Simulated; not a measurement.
# Cu3Pt: further runs on the relaxed cell

One table from this session's results is given with a row withheld; the runs are named, their logs left out.

Computed with an electronic-structure code (DFT PBEsol, scalar-relativistic, plane waves, PAW, unless a step's input says otherwise).

1 further run of the same task is left out (set aside as unsound or not needed).

**The starting structure**

Symmetry: Pm-3m, No. 221, cubic system. Conventional cell: a = 3.666 Å, b = 3.666 Å, c = 3.666 Å, α = 90.00°, β = 90.00°, γ = 90.00°. Cu (site symmetry 4/mmm) has 8 Cu at 2.59 Å and 4 Pt at 2.59 Å as nearest neighbours. Pt (site symmetry m-3m) has 12 Cu at 2.59 Å as nearest neighbours.

Coordinates:

```cif
data_structure
_symmetry_space_group_name_H-M 'P 1'
_symmetry_Int_Tables_number 1
_cell_length_a 3.6665
_cell_length_b 3.6665
_cell_length_c 3.6665
_cell_angle_alpha 90.000
_cell_angle_beta 90.000
_cell_angle_gamma 90.000
_cell_volume 49.29
loop_
_atom_site_label
_atom_site_type_symbol
_atom_site_fract_x
_atom_site_fract_y
_atom_site_fract_z
_atom_site_occupancy
Cu1 Cu 0.00000 0.50000 0.50000 1
Cu2 Cu 0.50000 0.00000 0.50000 1
Cu3 Cu 0.50000 0.50000 0.00000 1
Pt1 Pt 0.00000 0.00000 0.00000 1
```

It is the result of an earlier relaxation at this level (volume 12.32 Å³/atom; gap on the mesh: none (metal)).

Set-up of the first run:

Input file input.yaml:

```yaml
crystal:
  lattice:
    - [3.6664969613, 0.0, 0.0]
    - [0.0, 3.6664969613, 0.0]
    - [0.0, 0.0, 3.6664969613]
  atoms:
    - { symbol: Cu, position: [0.0, 0.5, 0.5] }
    - { symbol: Cu, position: [0.5, 0.0, 0.5] }
    - { symbol: Cu, position: [0.5, 0.5, 0.0] }
    - { symbol: Pt, position: [0.0, 0.0, 0.0] }
basis:
  ecutwfc: 420
kpoints:
  mp_grid: { grid: [12, 12, 12] }
  band_path:
    path:
      - [[0.0, 0.0, 0.0], [0.0, 0.5, 0.0], [0.5, 0.5, 0.0], [0.0, 0.0, 0.0], [0.5, 0.5, 0.5], [0.0, 0.5, 0.0]]
      - [[0.5, 0.5, 0.5], [0.5, 0.5, 0.0]]
    npoints: 14
hamiltonian:
  xc: pbesol
scf:
  occupations: { method: gaussian, width: 0.1 }
  n_extra_bands: 10
output:
  forces: true
  stress: true
  eigenvalues: true
  populations: true
  dos: { projected: true, de: 0.02, nscf_kmesh: { grid: [18, 18, 18] } }
  bader: true
  write_density: true
  write_potential: true
  elf: true
  volumetric_format: npy
```

Command:

```bash
$ dft run input.yaml --threads 1 --pin off --max-ram 2560MiB --backend cpu --events-out ev --progress --plain --runs-dir out
```

Among the steps run: Bands, states and charges; Point at V/V0 = 0.97; The cell scaled to 1.03 of its volume; Point at V/V0 = 0.94; The cell scaled to 1.06 of its volume.

One of the session's tables, all rows but one given; the rest of the session is left out.

It belongs to the step «Fit of the equation of state». 

| volume (Å³/atom) | energy above the lowest point (meV/atom) | pressure (GPa) |
| --- | --- | --- |
| 11.583 | 31.4 | 14.46 |
| 11.953 | ? | ? |
| 12.322 | 0.0 | 0.03 |
| 12.692 | 6.5 | -5.44 |
| 13.062 | 24.4 | -9.98 |

Estimate the missing values for volume (Å³/atom) = 11.953.

Worked estimate for «energy above the lowest point (meV/atom)». A straight line through the neighbours (11.583, 31.4) and (12.322, 0.0) gives 31.4 + (0.0 − 31.4) × (11.953 − 11.583) / (12.322 − 11.583) = 15.7; a parabola fitted to 3 rows on both sides gives 8.3.

The run gave: energy above the lowest point (meV/atom): 7.4; pressure (GPa): 6.59. In «energy above the lowest point (meV/atom)» the line misses by +8.3 and the parabola by +0.9.

Wall-clock times with 4 atoms in the input, where recorded: PBEsol single point (5 runs), 9.2 to 61 s each on one thread of Arm Neoverse V2; PBEsol cell relaxation, 60 s on one thread of Arm Neoverse V1. Each time covers all that its run computed. The hosts were shared with other jobs. The program was a development build.
